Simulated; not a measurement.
**Spin spirals in MnAu (Pm-3m)**

```
Mn Au
1.0
     3.20776    0.00000    0.00000
     0.00000    3.20776    0.00000
     0.00000    0.00000    3.20776
Mn Au
1 1
Direct
  0.50000 0.50000 0.50000
  0.00000 0.00000 0.00000
```

The source of the geometry is a structure from the Materials Project; atoms and cell stay fixed.

Functional, mesh and filling: PBE, 10×10×10 k mesh, Fermi–Dirac smearing of 0.03 eV. PAW means the program on its default frozen-core files; LAPW is all-electron LAPW. Site moments are integrated in spheres about the atoms, whose radii differ between the methods. Start moments of the first PAW run (μB): Mn1 4.

Flat spirals without spin–orbit coupling: moments start in the xy plane and turn about z by q·R from cell to cell, and their directions inside a cell are free. q runs from Γ to M = (0.500, 0.500, 0.000) in reciprocal cell vectors. Energies count from each method's run at q = 0. Each q is a vector of the k mesh, and the mesh is shifted by q/2 where needed, so that both spin components are sampled on the same points as at q = 0. In the program a GGA is taken by the program's default for non-collinear spins.

Where along the line is the energy lowest?

The lowest point lies at 0.400 of the way, 35.6 meV/cell under q = 0, so a modulated state wins along this line.
| fraction of Γ–M | |q| (1/Å) | ΔF PAW (meV/cell) | ΔF LAPW (meV/cell) | largest moment, PAW (μB) |
| --- | --- | --- | --- | --- |
| 0.000 | 0.000 | 0.0 | 0.0 | 3.97 |
| 0.200 | 0.277 | -16.7 | -16.7 | 3.94 |
| 0.400 | 0.554 | -35.6 | – | 3.94 |
| 0.600 | 0.831 | -22.0 | – | 3.93 |
| 0.800 | 1.108 | +36.0 | – | 3.92 |
| 1.000 | 1.385 | +83.0 | +83.1 | 3.91 |

The line ends at half a reciprocal vector. Fit ΔF(f) = A₁(1 − cos πf) + A₂(1 − cos 2πf) to the PAW points, leaving out f = 0.800. What does it give?

A₁ = +40.5 and A₂ = -38.1 meV/cell, with a worst miss of 6.1 meV. At f = 0.800 the fit gives +47.0 meV against the computed +36.0. In a Heisenberg model A₁ and A₂ sum the couplings to the first and second lattice planes normal to q.

A further pair of PAW runs: cone of 30 degrees at 0.8 of the way from Γ to M (directions held, energy taken at the target), against the same at q = 0. What is the energy difference?

+2.5 meV/cell, with a largest moment of 3.94 μB.

The runs typed with the search for lower states off end where their start leads. Spin–orbit coupling is left out although heavy atoms are present. The magnetic state is the one that this cell and start allow. It needn't be the compound's measured order, which may need a larger cell or be absent.

Cost: 11 timed runs behind this (inputs of 2 atoms) took 19 s to 6.6 min of wall time each (median 70 s), on 2 threads of Arm Neoverse V2. Launch command: `dft run input.yaml --threads 2 --pin off --max-ram 5120MiB --backend cpu --events-out ev --progress --plain --runs-dir out`. The hosts were shared, so the times are rough. The program was a development build.
